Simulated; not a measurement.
# HfRu (P1): convergence with wavefunction cutoff

Aim: find how far wavefunction cutoff must go before the results for HfRu settle, at PBE. This setting moves, with any that are tied to it; all else stays.

Program: an electronic-structure code. These are calculated values, not measurements. Logs are shortened: lines on timing, memory, paths and dates and some standing lists are left out, and cuts for length are marked.

## Step 1: The cell of the first run

The typed cell holds 2 atoms: a = 3.233 Å, b = 3.233 Å, c = 3.233 Å, α = 90.00°, β = 90.00°, γ = 90.00°.

The cell isn't the ideal one: atoms moved at random, drawn with an rms of 0.05 Å.

## Step 2: With wavefunction cutoff 400 eV

The input, input.yaml:

```yaml
crystal:
  lattice:
    - [3.233, 0.0, 0.0]
    - [0.0, 3.233, 0.0]
    - [0.0, 0.0, 3.233]
  atoms:
    - { symbol: Hf, position: [-0.005279, -0.01073, 0.013703] }
    - { symbol: Ru, position: [0.491722, 0.502625, 0.499547] }
hamiltonian:
  xc: pbe
  pseudopotentials: { kind: nc, accuracy: standard }
kpoints:
  mp_grid: { grid: [6, 6, 6] }
scf:
  occupations: { method: fermi_dirac, width: 0.05 }
output:
  forces: true
  stress: true
  eigenvalues: true
basis:
  ecutwfc: "400 eV"
```

Potentials or basis: PseudoDojo standard (PBE files).

The run is started by

```
> dft run input.yaml --threads 2 --pin off --max-ram 5632MiB --backend cpu --events-out ev --progress --plain --runs-dir out
```

It took 7.7 s on 2 threads of Intel Xeon at 2.50GHz (Skylake/Cascade Lake), shared host; peak memory 0.32 GiB.

Results:

| Quantity | Value |
| --- | --- |
| Free energy | -4271.3460 eV |
| Pressure | 2.6 GPa |
| Largest force | 0.396 eV/Å |
| Band gap on the k mesh | none (metal or under the smearing width) |

## Step 3: With wavefunction cutoff 500 eV

input.yaml, as its differences from that of step 2:

```diff
@@ -20,2 +20,2 @@
 basis:
-  ecutwfc: "400 eV"
+  ecutwfc: "500 eV"
```

Potentials or basis: PseudoDojo standard (PBE files).

The run is started by

```
> dft run input.yaml --threads 2 --pin off --max-ram 5632MiB --backend cpu --events-out ev --progress --plain --runs-dir out
```

Run time: 10 s. Hardware: 2 threads of Intel Xeon at 2.50GHz (Skylake/Cascade Lake), shared host; peak memory 0.34 GiB.

Results:

```yaml
Free_energy: -4280.5251 eV
Pressure: 3.9 GPa
Largest_force: 0.433 eV/Å
Band_gap_on_the_k_mesh: none (metal or under the smearing width)
```

## Step 4: With wavefunction cutoff 600 eV

input.yaml, as its differences from that of step 3:

```diff
@@ -20,2 +20,2 @@
 basis:
-  ecutwfc: "500 eV"
+  ecutwfc: "600 eV"
```

The run is started by

```
> dft run input.yaml --threads 2 --pin off --max-ram 5632MiB --backend cpu --events-out ev --progress --plain --runs-dir out
```

Wall time 15 s (2 threads of Intel Xeon at 2.50GHz (Skylake/Cascade Lake), shared host); peak memory 0.36 GiB.

Results:

* Free energy: -4284.6002 eV
* Pressure: 3.2 GPa
* Largest force: 0.394 eV/Å
* Band gap on the k mesh: none (metal or under the smearing width)

## Step 5: With wavefunction cutoff 700 eV

input.yaml, as its differences from that of step 4:

```diff
@@ -20,2 +20,2 @@
 basis:
-  ecutwfc: "600 eV"
+  ecutwfc: "700 eV"
```

The run is started by

```
> dft run input.yaml --threads 2 --pin off --max-ram 5632MiB --backend cpu --events-out ev --progress --plain --runs-dir out
```

Run time: 16 s. Hardware: 2 threads of Intel Xeon at 2.50GHz (Skylake/Cascade Lake), shared host; peak memory 0.38 GiB.

What came out:

| Property | Result |
| --- | --- |
| Free energy | -4286.2812 eV |
| Pressure | 3.6 GPa |
| Largest force | 0.399 eV/Å |
| Band gap on the k mesh | none (metal or under the smearing width) |

## Step 6: With wavefunction cutoff 850 eV

input.yaml, as its differences from that of step 5:

```diff
@@ -20,2 +20,2 @@
 basis:
-  ecutwfc: "700 eV"
+  ecutwfc: "850 eV"
```

Potentials or basis: PseudoDojo standard (PBE files).

The run is started by

```
> dft run input.yaml --threads 2 --pin off --max-ram 5632MiB --backend cpu --events-out ev --progress --plain --runs-dir out
```

Wall time 20 s (2 threads of Intel Xeon at 2.50GHz (Skylake/Cascade Lake), shared host); peak memory 0.42 GiB.

Results (log left out):

* Free energy: -4287.0332 eV
* Pressure: 3.4 GPa
* Largest force: 0.400 eV/Å
* Band gap on the k mesh: none (metal or under the smearing width)

## Step 7: With wavefunction cutoff 1000 eV

input.yaml, as its differences from that of step 6:

```diff
@@ -20,2 +20,2 @@
 basis:
-  ecutwfc: "850 eV"
+  ecutwfc: "1000 eV"
```

The run is started by

```
> dft run input.yaml --threads 2 --pin off --max-ram 5632MiB --backend cpu --events-out ev --progress --plain --runs-dir out
```

Run time: 26 s. Hardware: 2 threads of Intel Xeon at 2.50GHz (Skylake/Cascade Lake), shared host; peak memory 0.46 GiB.

It converged, with:

| Item | Value |
| --- | --- |
| Free energy | -4287.1558 eV |
| Pressure | 3.4 GPa |
| Largest force | 0.400 eV/Å |
| Band gap on the k mesh | none (metal or under the smearing width) |

## Step 8: With wavefunction cutoff 1200 eV

input.yaml, as its differences from that of step 7:

```diff
@@ -20,2 +20,2 @@
 basis:
-  ecutwfc: "1000 eV"
+  ecutwfc: "1200 eV"
```

The run is started by

```
> dft run input.yaml --threads 2 --pin off --max-ram 5632MiB --backend cpu --events-out ev --progress --plain --runs-dir out
```

It took 37 s on 2 threads of Intel Xeon at 2.50GHz (Skylake/Cascade Lake), shared host; peak memory 0.46 GiB.

Results (log left out):

| Property | Result |
| --- | --- |
| Free energy | -4287.1661 eV |
| Pressure | 3.4 GPa |
| Largest force | 0.400 eV/Å |
| Band gap on the k mesh | none (metal or under the smearing width) |

## Step 9: With wavefunction cutoff 1400 eV

input.yaml, as its differences from that of step 8:

```diff
@@ -20,2 +20,2 @@
 basis:
-  ecutwfc: "1200 eV"
+  ecutwfc: "1400 eV"
```

Potentials or basis: PseudoDojo standard (PBE files).

The run is started by

```
> dft run input.yaml --threads 2 --pin off --max-ram 5632MiB --backend cpu --events-out ev --progress --plain --runs-dir out
```

It took 43 s on 2 threads of Intel Xeon at 2.50GHz (Skylake/Cascade Lake), shared host; peak memory 0.51 GiB.

It converged, with:

| Property | Result |
| --- | --- |
| Free energy | -4287.1668 eV |
| Pressure | 3.4 GPa |
| Largest force | 0.400 eV/Å |
| Band gap on the k mesh | none (metal or under the smearing width) |

## Step 10: With wavefunction cutoff 1700 eV

input.yaml, as its differences from that of step 9:

```diff
@@ -20,2 +20,2 @@
 basis:
-  ecutwfc: "1400 eV"
+  ecutwfc: "1700 eV"
```

Potentials or basis: PseudoDojo standard (PBE files).

The run is started by

```
> dft run input.yaml --threads 2 --pin off --max-ram 5632MiB --backend cpu --events-out ev --progress --plain --runs-dir out
```

The log of the run:

```text
Warning: RAYON_NUM_THREADS=2 ignored (pool sized by the plan → 2); use --threads N
Engine: dft, x86_64-unknown-linux-gnu
Pseudopotentials: kind: nc
Pseudopotential: Hf, nc, valence charge 12, recommended cutoff 789.130201 eV (normal), Hf.nc.paw (PseudoDojo's, or run here from an input of PseudoDojo's; its table is named by hamiltonian.pseudopotentials.accuracy)
Pseudopotential: Ru, nc, valence charge 16, recommended cutoff 1142.878222 eV (normal), Ru.nc.paw (PseudoDojo's, or run here from an input of PseudoDojo's; its table is named by hamiltonian.pseudopotentials.accuracy)
Functional definition: PBE
  parameter kappa = 0.804
  parameter beta = 0.06672455060314922
  exchange = pbe_x(kappa = kappa, mu = beta*pi^2/3)
  correlation = pbe_c(beta = beta)
Crystal: 2 atoms, lattice volume = 33.792 Å³
Basis set: ecut = 1700 eV, 5449 PW (Γ), exchange–correlation on 90×90×90 points (8 copies of the dense FFT grid, shifted against one another)
Bands: 18, of which v1, the nominal top of the filled ones, is band 14 counted from 1 (13 counted from 0)
Symmetry: 1 space group operations
Space group: P1 (ITA 1), of the structure as read, at distance tolerance 3.2e-5 Å
k-points: 112 of 216 (time reversal used)
Non-local potential: Hf, projectors of the file, l = 0: 2, l = 1: 2, l = 2: 2, l = 3: 2
Non-local potential: Ru, projectors of the file, l = 0: 2, l = 1: 2, l = 2: 2
Initial density: superposition of atomic densities (chi_scale 0.1, normalization cell, long waves kept (reshape's long-wave potential 0.00 eV rms))
Initial wavefunctions: pseudopotential atomic-orbital guess
Functional: x = pbe(κ = 0.804, μ = 0.2195149727645171), c = pbe(β = 0.06672455060314922)
SCF iter   1: F=—  HF=-4291.279357 eV  |F-HF|=—  |Δ(HF+E_count)|=         —  Δρ=2.38e-1  dr2=3.02e1  ethr=3.10e-3  ⟨swp⟩=6.7  Hψ=10719  notcnv=0
preconditioner: auto → none  [metal: Δε(μ)=0.113 eV  Ē_g=5.129 eV  σ=0.050 eV  W_gap=0.43  n_scr=6 (ndim 8)  ℏωp=22.1 eV  f_vac=0.000  D(μ)=0.47/eV (n_scr^D=0)  sad-step TF]
SCF iter   2: F=—  HF=-4287.777428 eV  |F-HF|=—  |Δ(HF+E_count)|=    3.50e0  Δρ=9.17e-2  dr2=4.14e0  ethr=3.10e-3  ⟨swp⟩=5.5  Hψ=6622  notcnv=0  defer=6
SCF iter   3: F=—  HF=-4287.179462 eV  |F-HF|=—  |Δ(HF+E_count)|=   5.98e-1  Δρ=2.55e-2  dr2=8.26e-2  ethr=3.10e-3  ⟨swp⟩=3.1  Hψ=4171  notcnv=0
SCF iter   4: F=—  HF=-4287.211954 eV  |F-HF|=—  |Δ(HF+E_count)|=   3.25e-2  Δρ=1.78e-2  dr2=1.33e-1  ethr=2.95e-4  ⟨swp⟩=4.2  Hψ=5304  notcnv=0  defer=1
SCF iter   5: F=—  HF=-4287.171670 eV  |F-HF|=—  |Δ(HF+E_count)|=   4.03e-2  Δρ=7.23e-3  dr2=1.17e-2  ethr=2.95e-4  ⟨swp⟩=3.7  Hψ=3846  notcnv=0  defer=1
SCF iter   6: F=—  HF=-4287.167656 eV  |F-HF|=—  |Δ(HF+E_count)|=   4.01e-3  Δρ=1.52e-3  dr2=5.29e-4  ethr=4.17e-5  ⟨swp⟩=3.0  Hψ=4259  notcnv=0  defer=1
SCF iter   7: F=—  HF=-4287.167551 eV  |F-HF|=—  |Δ(HF+E_count)|=   1.05e-4  Δρ=1.03e-3  dr2=2.37e-4  ethr=1.89e-6  ⟨swp⟩=2.5  Hψ=3057  notcnv=0
SCF iter   8: F=—  HF=-4287.167475 eV  |F-HF|=—  |Δ(HF+E_count)|=   7.56e-5  Δρ=3.85e-5  dr2=2.78e-7  ethr=8.46e-7  ⟨swp⟩=2.9  Hψ=3884  notcnv=0
SCF iter   9: F=—  HF=-4287.167413 eV  |F-HF|=—  |Δ(HF+E_count)|=   6.24e-5  Δρ=6.64e-6  dr2=5.76e-9  ethr=3.57e-10  ⟨swp⟩=11.2  Hψ=13654  notcnv=0
SCF iter  10: F=-4287.167413 eV  HF=-4287.167413 eV  |F-HF|=9.82e-11  |Δ(HF+E_count)|=  9.65e-10  Δρ=1.32e-6  dr2=2.08e-10  ethr=2.06e-11  ⟨swp⟩=3.1  Hψ=8328  notcnv=0
SCF 1 converged in 10 iterations: F = -4287.167413 eV  dr2 = 2.08e-10
SCF converged after 10 iterations
Free energy (F): -4287.167413 eV
Harris-Foulkes:  -4287.167413 eV  (|F-HF|=9.82e-11)
Internal energy: -4287.159495 eV  (E = F + TS)
E sigma→0 (E₀):  -4287.163454 eV
Entropy (-TS):   -0.007918 eV (-3.959 meV/atom)
Fermi energy:    19.441267 eV
--- Per-component energies (eV) ---
  E_band       = -202.314453
  E_kinetic    = 1284.856619
  E_local      = -2440.952203  (includes V_loc(G=0)·N_el)
  E_nonlocal   = 285.386821
  E_hartree    = 650.073725
  E_xc         = -853.995050
  E_vxc        = -631.753435  (∫ρ·V_xc dr)
  E_ewald      = -3212.529406
  E_smearing   = -0.007918  (= −TS)
  E_closure    = -0.000000  (closes the sum)
  Σ components = -4287.167413   (vs F -4287.167413, Δ=0.00e0)
--- Forces (eV/Å), atoms counted from 1 ---
  atom   1  Hf    -0.06107133     0.27126531    -0.28744720
  atom   2  Ru     0.06107834    -0.27128724     0.28746627
  max |Σ_I F_I| component: 2.19e-5 eV/Å
--- Stress (GPa, compression-positive) ---
        3.493095      -0.024063       0.025466
       -0.024063       3.403342      -0.111987
        0.025466      -0.111987       3.391637
  P = ⅓ Tr σ = 3.4294 GPa (34.294 kbar)
--- Band table (eV; the first three rows and the last of 112) ---
  k-point 0: bands = ["-53.2719", "-42.5849", "-23.2624", "-23.2615", "-23.2604", "-11.0990", "-11.0984", "-11.0981", "11.4900", "14.4318", "14.4407", "17.7102", "17.7280", "17.7288", "21.4379", "21.4633", "25.0142", "25.0154"]
  k-point 1: bands = ["-53.2704", "-42.5815", "-23.2810", "-23.2588", "-23.2583", "-11.2007", "-11.0962", "-11.0958", "12.0826", "14.7123", "14.8545", "17.6565", "17.6660", "17.8728", "20.8105", "21.6192", "23.3237", "23.3368"]
  k-point 2: bands = ["-53.2675", "-42.5748", "-23.3201", "-23.2530", "-23.2526", "-11.3990", "-11.0913", "-11.0910", "13.6138", "15.4643", "15.6118", "17.5804", "17.5813", "18.2201", "19.4183", "21.2799", "21.5472", "21.5622"]
  k-point 111: bands = ["-53.2555", "-42.5387", "-23.3292", "-23.3283", "-23.3270", "-11.4156", "-11.4150", "-11.4147", "16.3796", "16.3807", "16.3810", "17.5486", "17.5564", "17.5619", "19.4485", "19.4489", "25.6578", "25.6585"]
```

Run time: 50 s. Hardware: 2 threads of Intel Xeon at 2.50GHz (Skylake/Cascade Lake), shared host; peak memory 0.62 GiB.

What came out:

```
Free energy            : -4287.1674 eV
Pressure               : 3.4 GPa
Largest force          : 0.400 eV/Å
Band gap on the k mesh : none (metal or under the smearing width)
```

## Step 11: Result

```csv
wavefunction cutoff,"energy less the tightest run, at zero smearing (meV/atom)",pressure (GPa),largest force (eV/Å),SCF cycles,CPU time (s),peak memory (GiB)
400 eV,7910.92,2.61,0.396,10,12,0.32
500 eV,3321.05,3.91,0.433,10,17,0.34
600 eV,1283.59,3.20,0.394,10,24,0.36
700 eV,443.06,3.62,0.399,10,28,0.38
850 eV,67.09,3.43,0.400,10,37,0.42
1000 eV,5.82,3.42,0.400,10,49,0.46
1200 eV,0.67,3.43,0.400,10,66,0.46
1400 eV,0.30,3.43,0.400,10,78,0.51
1700 eV,0.00,3.43,0.400,10,96,0.62
```

Against the tightest run, the energy stays within 1 meV/atom from 1200 eV on; the pressure stays within 0.1 GPa from 850 eV on; the largest force stays within 0.005 eV/Å from 700 eV on. The tightest run that finished is the yardstick and may itself not be fully converged.
